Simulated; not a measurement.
Na2Zn2O3: field gradients at two levels of theory

Cell: a computed structure from the Materials Project (it need not be an observed phase).

Space group P4_32_12 (No. 96); a = 6.1572, c = 9.3432 Å.

```
site  Wyckoff  site symmetry       x       y       z
  Na       8b              1  0.7467  0.5337  0.6469
  Zn       8b              1  0.2553  0.4569  0.6143
 O17       4a            ..2  0.3207  0.6793  0.7500
 O18       8b              1  0.2430  0.5134  0.4053
```

One atom of each set is listed.

First run. Level of theory: DFT, PBE, plane waves and PAW, scalar-relativistic, 420 eV cutoff, Γ-centred 4×4×3 k-points, Fermi–Dirac smearing 0.02 eV.

```csv
site,V_zz (10²¹ V/m²),η
Na,-1.59,0.21
Zn,6.23,0.78
O17,7.76,0.32
O18,-6.30,0.62
```

Second run. The same atoms and settings, except that the functional is r2SCAN and the cutoff is 500 eV.

(1) Given the first result, estimate the second.

Answers

(1) 

```tsv
site	V_zz	η	change of V_zz
Na	-1.66	0.21	-0.07
Zn	6.32	0.80	+0.09
O17	7.46	0.30	-0.30
O18	-6.08	0.61	+0.22
```

The largest change of V_zz is on O17, from 7.76 to 7.46. In per cent, |V_zz| changes by +5 on Na, +1 on Zn, -4 on O (all sites that start above 0.5).

For the second run: With these PAW files V_zz is typically within 2 to 3 % of all-electron values, but misses above 10 % occur on Zn.

Timing: of two timed runs behind this (inputs of 28 atoms), the shorter took 2.2 min of wall time and the longer 3.3 min, on one thread of Arm Neoverse V1. Launch command: `dft run input.yaml --threads 1 --pin off --max-ram 2560MiB --backend cpu --events-out ev --progress --plain --runs-dir out`. The hosts were shared with other jobs. The program was a development build.
